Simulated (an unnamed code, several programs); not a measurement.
ZnGa2S4 (I-42m) from a database structure, relaxed with r2SCAN in the unnamed code (plane waves, PAW): it is tetragonal, I-42m (No. 121); conventional cell a = 5.192 Å, c = 10.798 Å, 20.79 Å³ an atom. Zn is surrounded by 4 S at 2.33 Å; Ga is surrounded by 4 S at 2.29 Å; S is surrounded by 2 Ga at 2.29 Å and 1 Zn at 2.33 Å. The cell was then scaled with its shape and fractional coordinates held, which makes it stiffer than a relaxed compression. No spin polarisation and no zero-point or thermal motion.

```
V (Å³/atom)  E (meV/atom)
     19.542         20.69
     20.166          4.89
     20.789          0.00
     22.037         16.65
```

Problem. Pass a cubic E = c₀ + c₁u + c₂u² + c₃u³, with u = V − 20.633 Å³, through these points.

Solution. c₀ = 0.29, c₁ = -3.779, c₂ = 12.502, c₃ = -1.0762 (meV and Å³).

Problem. Where is the minimum, and what bulk modulus follows?

Solution. dE/du = 0 at u = +0.154, so V₀ = 20.79 Å³. B = V₀ d²E/dV² = 20.79 × (2c₂ + 6c₃u) = 20.79 × 24.008 = 499 meV/Å³, and 1 meV/Å³ is 0.16022 GPa: 80 GPa. A third-order Birch-Murnaghan fit to all five points gives 20.79 Å³ and 79 GPa.

Problem. Predict the energy and the pressure at the withheld volume, 21.413 Å³.

Solution. With u = +0.780: E ≈ 4.44 meV and P = −dE/dV ≈ -2.20 GPa. The run gives 4.38 meV and, from its stress, -2.19 GPa.

Cost: 5 of the runs behind this (r2SCAN single point; inputs of 7 atoms) took 18 to 25 s of wall time each (median 20 s), on 2 threads of Arm Neoverse V1. Launch command: `dft run input.yaml --threads 2 --pin off --max-ram 3686MiB --backend cpu --events-out ev --progress --plain --runs-dir out`. The hosts were shared, so the times are rough. The unnamed code was a development build.
